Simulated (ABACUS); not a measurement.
## TiPbO3: equation of state with PBE

Crystal: TiPbO3.

```
Pb Ti O
1.0
     3.87955    0.00000    0.00000
     0.00000    3.87955    0.00000
     0.00000    0.00000    4.28589
Pb Ti O
1 1 3
Direct
  0.00000 0.00000 0.12359
  0.50000 0.50000 0.58251
  0.50000 0.50000 0.99578
  0.50000 0.00000 0.49416
  0.00000 0.50000 0.49416
```

The cell is a database's computed one.

```yaml
Program: ABACUS 3.10.1
Task: equation of state
Functional: PBE
Potentials_or_basis: PseudoDojo NC SR 0.4.1 PBE standard
Cutoff: 1143 eV
Density_cutoff: 4572 eV
Basis: plane waves
k_mesh: 7 × 7 × 6
Occupations: fermi-dirac, width 0.05 eV
Spin: no spin polarisation
```

```yaml
Equilibrium_volume: 13.17 Å³/atom
Bulk_modulus_at_fixed_shape_and_positions: 158 GPa
Pressure_derivative_of_the_bulk_modulus: 4.4
```

Energy against volume, from the lowest point:
| volume (Å³/atom) | energy (meV/atom) |
| --- | --- |
| 12.127 | 46.57 |
| 12.385 | 25.32 |
| 12.643 | 10.93 |
| 12.901 | 2.69 |
| 13.159 | 0.00 |
| 13.417 | 2.30 |
| 13.675 | 9.09 |

All runs of the series together: 3.3 min on 4 threads of Intel(R) Xeon(R) Platinum 8488C (Sapphire Rapids) (shared host).

Caveat: the cell was scaled at fixed shape and fractional positions, which overstates the stiffness of a crystal with free parameters, most of all of layers and chains. Spin-orbit coupling is left out, which matters for the levels of Pb.
